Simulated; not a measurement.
SrH₂Br₂O: ⁷⁹Br nuclear quadrupole resonance

Cell: a computed structure from the Materials Project (it need not be an observed phase), atoms as given.

```cif
data_SrH2Br2O
_symmetry_space_group_name_H-M 'Pnma'
_symmetry_Int_Tables_number 62
_cell_length_a 11.5913
_cell_length_b 4.3361
_cell_length_c 9.3518
_cell_angle_alpha 90.000
_cell_angle_beta 90.000
_cell_angle_gamma 90.000
loop_
_atom_site_label
_atom_site_type_symbol
_atom_site_symmetry_multiplicity
_atom_site_Wyckoff_symbol
_atom_site_fract_x
_atom_site_fract_y
_atom_site_fract_z
Sr Sr 4 c 0.6887 0.2500 0.3870
H5 H 4 c 0.8787 0.7500 0.3061
H9 H 4 c 0.8779 0.7500 0.4726
Br13 Br 4 c 0.6006 0.7500 0.6132
Br17 Br 4 c 0.6159 0.7500 0.1538
O O 4 c 0.8265 0.7500 0.3891
```

One atom of each set is listed.

Computed with an electronic-structure code: DFT, r2SCAN, plane waves and PAW, scalar-relativistic, 500 eV cutoff, Γ-centred 2×5×3 k-points, Fermi–Dirac smearing 0.02 eV.

⁷⁹Br: I = 3/2, Q = 308.7 mb (year-2017 value). Static lattice, zero field.

(1) Predict the zero-field ⁷⁹Br lines of each site.

(2) And for Br-81 (I = 3/2, Q = 257.9 mb) on Br17?

Results:

(1) For I = 3/2 there is one line, ν = (|C_Q|/2)(1 + η²/3)^½.

```
site  atoms  V_zz (10²¹ V/m²)  C_Q (MHz)     η  line frequencies (MHz)
Br13      4              0.77       5.74  0.55                    3.01
Br17      4             -4.79      -35.8  0.17                    18.0
```

(2) C_Q scales with Q to -29.9 MHz, with lines at 15.0 MHz.

The largest force is 0.6 eV/Å, so the atoms aren't at the calculated equilibrium and relaxing them would move these values. Without spin–orbit coupling (the program notes it for Sr) the gradients can shift by some per cent, and by up to a factor of two, as the program warns.

Hardware: 1 thread of Intel Xeon Platinum 8259CL CPU @ 2.50GHz (Skylake/Cascade Lake) (x86_64; 44 cores open to the job, memory cap 2.5 GiB, no GPU), a shared host with a load of 0.6 a core. Wall time 99 s, CPU time 99 s, peak memory 1.8 GiB.
